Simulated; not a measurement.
**SiO2 with iodine replacing O: Gradients around a point defect**

Defect: iodine replacing O, cell charge +1, 48 atoms; a supercell of SiO2 (space group P2_13) built from a COD entry, with the ions relaxed around the defect (PBE).

```
CELL_PARAMETERS angstrom
0.00000 7.16000 7.16000
7.16000 0.00000 7.16000
7.16000 7.16000 0.00000
ATOMIC_POSITIONS crystal
Si 0.18398 0.08797 0.13715
Si 0.58282 0.67461 0.64703
Si 0.60009 0.15718 0.10661
Si 0.14502 0.57403 0.59893
Si 0.09607 0.63770 0.14003
Si 0.64170 0.15040 0.57235
Si 0.08770 0.14048 0.67570
Si 0.67141 0.60588 0.11886
Si 0.51822 0.51913 0.49098
Si 0.97142 0.02231 0.04889
Si 0.04488 0.46682 0.98627
Si 0.46730 0.05515 0.47381
Si 0.01397 0.94967 0.47639
Si 0.46930 0.53205 0.02001
Si 0.55695 0.97561 0.95607
Si 0.95363 0.48460 0.51648
O 0.05580 0.03252 0.14149
O 0.50663 0.60501 0.59702
O 0.47448 0.11101 0.29031
O 0.07860 0.54116 0.79178
O 0.27970 0.57697 0.13361
O 0.83047 0.05473 0.48573
O 0.97668 0.29290 0.57014
O 0.67190 0.78664 0.99144
I 0.02930 0.89831 0.73835
O 0.56569 0.54234 0.10036
O 0.98084 0.57469 0.32506
O 0.58272 0.05380 0.76429
O 0.77712 0.09685 0.11966
O 0.33801 0.53071 0.52695
O 0.15795 0.27848 0.03934
O 0.56251 0.86349 0.53908
O 0.61003 0.06851 0.00409
O 0.09315 0.46869 0.56549
O 0.27738 0.09635 0.58647
O 0.85648 0.48060 0.08325
O 0.02619 0.83506 0.06712
O 0.62869 0.32905 0.54092
O 0.14348 0.03925 0.33271
O 0.48704 0.66040 0.83653
O 0.09171 0.57104 0.02672
O 0.53781 0.16099 0.48482
O 0.53976 0.35063 0.01389
O 0.05936 0.76389 0.50032
O 0.03399 0.13227 0.85780
O 0.59842 0.61119 0.30087
O 0.36876 0.98474 0.05925
O 0.77491 0.57412 0.61958
```

Sites (sets of like atoms) are named by element and the number of their first atom in this list.

The defect sits at fractional position (0.0293, 0.8983, 0.7383).

The numbers come from a DFT calculation (PBE, plane waves and PAW, scalar-relativistic, 420 eV cutoff, Γ-centred 2×2×2 k-points, Fermi–Dirac smearing 0.01 eV, cell charge +1).

C_Q = eQV_zz/h, which is 24.18 MHz for Q = 1 b and V_zz = 10²¹ V/m²; η = (V_xx − V_yy)/V_zz.

Moments used: Q(127I) = -688.2 mb; Q(17O) = -25.58 mb. A dash for C_Q marks nuclei without such a moment.

The last gradient column comes from a run on the pure host: its own cell of 24 atoms at the same lattice, PBE, 4×4×4 k-points, ions relaxed with PBE. Small differences can come from the two k-meshes.

(1) What gradients do the nuclei at and around the defect feel?

## Answers

(1) The run is not spin-polarised.

| site | atoms alike | distance (Å) | V_zz (10²¹ V/m²) | η | C_Q (MHz) | V_zz (η) in the pure host |
| --- | --- | --- | --- | --- | --- | --- |
| I | 1 | 0.00 | -59.7 | 0.51 | 993 | O 9.68 (0.18) |
| Si13 | 1 | 2.51 | 6.31 | 0.01 | – | -0.15 (0.00) |
| Si7 | 1 | 2.51 | 6.20 | 0.06 | – | 0.40 (0.00) |
| O37 | 1 | 3.05 | 10.36 | 0.16 | -6.41 | 9.68 (0.18) |
| O44 | 1 | 3.14 | 9.55 | 0.29 | -5.91 | 9.68 (0.18) |
| O41 | 1 | 3.16 | 10.20 | 0.07 | -6.31 | 9.68 (0.18) |
| Si14 | 1 | 5.23 | -0.20 | 0.34 | – | -0.15 (0.00) |
| O26 | 1 | 5.91 | 10.18 | 0.12 | -6.30 | 9.68 (0.18) |

The nearest sites are listed, then the nearest (where missing) and the farthest of each element: 8 of 48 sites, with |V_zz| up to 10.71 on the others.

Against the pure host, among the host's own atoms, the gradient tensor moves most on Si13 at 2.51 Å, by 6.24 along its most changed direction (V_zz from -0.15 to 6.31, now along another axis); on O26, the farthest listed (5.91 Å), it moves by 1.54. On Si13 and Si7 the largest value lies along another axis than in the host, so the two V_zz can't be compared directly.

The impurity has 2 Si at 2.51 Å, angle 102°. It stands 1.2 Å off the host's site.

The defect repeats with the cell of 48 atoms, so it feels its images. O26 lies about as near to a second image as to the first, so V_zz and η there (zeros too) aren't those beside a lone defect. A uniform background compensates the cell's charge. Without spin–orbit coupling the gradients at and beside I can be off by some per cent, at some sites by more.

Timing: of two timed runs behind this (inputs of 24 to 48 atoms), the shorter took 32 s of wall time and the longer 27 min, on 1 to 4 threads of Arm Neoverse V2 or Intel Xeon Platinum 8259CL (Skylake/Cascade Lake). Launch command of the longer: `dft run input.yaml --threads 1 --pin off --max-ram 3072MiB --backend cpu --events-out ev --progress --plain --runs-dir out`. The machines were shared, so the times are rough. The program was a development build.
